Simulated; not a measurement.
# NaTaO3: levels along high-symmetry lines

```xyz
5
Lattice="3.9310 0.0000 0.0000 0.0000 3.9310 0.0000 0.0000 0.0000 3.9310" Properties=species:S:1:pos:R:3 pbc="T T T"
Na    0.0000    0.0000    0.0000
Ta    1.9655    1.9655    1.9655
O     1.9655    1.9655    0.0000
O     0.0000    1.9655    1.9655
O     1.9655    0.0000    1.9655
```

Atoms are numbered in the order listed.

The geometry is COD entry 1542125, unchecked; take it as a test cell.

Spin–orbit coupling is left out, though it moves levels of the heavy atoms by tenths of an eV or more.

These are results of DFT, PBE, all-electron LAPW, scalar-relativistic, not measurements.

Settings: a Γ-centred 5×5×5 k mesh, Fermi–Dirac smearing of 0.03 eV, basis error target 0.5 meV/atom, no spin polarisation.

Points in fractions of the reciprocal vectors of this cell: Γ (0, 0, 0), X (0, 0.5, 0), M (0.5, 0.5, 0), R (0.5, 0.5, 0.5). The path joins them by straight lines in the order Γ–X–M–Γ–R–X–R–M; legs that retrace an earlier one aren't tabulated. Energies are in eV from the top of the valence band.

(1) Is there a gap, and where are the band edges?

(2) List the levels between -14 and 8 eV at the symmetry points.

## Answers

(1) 2.42 eV, indirect from R (0.5, 0.5, 0.5) to Γ.

(2) 
Γ: -2.68 (×3), -1.09 (×3), -0.70 (×3), 2.42 (×3), 4.85, 7.32 (×2)
X: -5.62, -2.88 (×2), -2.54, -2.21 (×2), -1.46, -0.80 (×2), 2.52, 5.33 (×2), 7.35, 7.85
M: -5.60, -5.59, -4.93, -2.85 (×2), -1.89 (×2), -1.54, -0.02, 5.38 (×2), 6.84
R: -5.57 (×3), -4.74 (×3), 0.00 (×3), 6.88 (×3), 7.48

Run time: the run behind this (5 atoms in its input) took 48 s on 2 threads (processor not recorded). The program was a development build.
